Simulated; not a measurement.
Runs of the unnamed code on HgS. It takes space group F-43m (No. 216, cubic). Conventional cell: a = 5.852 Å, b = 5.852 Å, c = 5.852 Å, α = 90.00°, β = 90.00°, γ = 90.00°. Around Hg (site symmetry -43m) lie 4 S at 2.53 Å. Around S (site symmetry -43m) lie 4 Hg at 2.53 Å. Measurements of this composition are mostly on another form, of space group No. 152.

| task | level | cell | k mesh | cutoff (eV) | smearing | basis error allowed | mesh quality | gap on the mesh (eV) | pressure (GPa) | relaxed volume (Å³/atom) |
| --- | --- | --- | --- | --- | --- | --- | --- | --- | --- | --- |
| relaxation of cell and atoms | RPBE+D3(BJ) | relaxed | 8 × 8 × 8 | - | fermi-dirac 0.05 eV | 0.001 eV/atom | not flagged | - | 0.0 | (b) |
| band structure | RPBE | as given | 8 × 8 × 8 | 248 | fermi-dirac 0.05 eV | 0.001 eV/atom | not flagged | - | 6.5 | - |
| relaxation of cell and atoms | PBEsol+D4 | relaxed | 8 × 8 × 8 | - | fermi-dirac 0.05 eV | 0.001 eV/atom | not flagged | - | 0.0 | (a) |
| single point | PBE | as given | 3 × 3 × 3 | 229 | fermi-dirac 0.03 eV | 0.002 eV/atom | coarse | none | 5.3 | - |
| single point | LDA | the cell as VASP's run set it | 8 × 8 × 8 | 249 | gaussian 0.05 eV | 0.001 eV/atom | not flagged | none | -1.3 | - |
| phonons | PBE+D3(BJ) | as given | 6 × 6 × 6 | 267 | gaussian 0.1 eV | 0.001 eV/atom | coarse | none | - | - |
| single point | PBE | as given | 8 × 8 × 8 | 249 | gaussian 0.012 eV | 0.001 eV/atom | not flagged | none | 4.3 | - |
| band structure | r2SCAN | as given | 8 × 8 × 8 | 249 | fermi-dirac 0.05 eV | 0.001 eV/atom | not flagged | - | 2.5 | - |

Alike in all rows: potentials or basis all-electron LAPW, scalar-relativistic; no spin polarisation.

Fill in the values left out.

(a) 24.89; (b) 23.90.

Caveats: some runs use coarse meshes; spin-orbit coupling is left out, which moves the levels of the heavy elements (some runs); the k mesh is thin for a metal, which can move the energy by tens of meV per atom (some runs); a metal's response needs a denser mesh (some runs); pairwise dispersion overbinds metals, which lowers pressure and volume (some runs).

A k mesh can miss the band edges, and the runs leave out spin-orbit coupling on Hg.

A gap of «none» marks a metal or a gap under the smearing width.

The runs don't all hold the same shells in valence.

Wall-clock times: PBE single point (2 runs, 2 atoms), 2.5 to 14 s each; LDA single point (2 atoms), 15 s; RPBE band structure (2 atoms), 20 s; PBEsol+D4 cell relaxation (2 atoms), 24 s; r2SCAN band structure (2 atoms), 25 s; RPBE+D3(BJ) cell relaxation (2 atoms), 33 s; PBE+D3(BJ) phonon run, 46 s. They ran on one thread of Arm Neoverse V2 or Intel Xeon at 2.7 GHz. Launch command: `dft run input.yaml --threads 1 --pin off --max-ram 3072MiB --backend cpu --events-out ev --progress --plain --runs-dir out`. The times give a sense of scale, and aren't a controlled comparison. The hosts were shared with other jobs. The unnamed code was a development build.
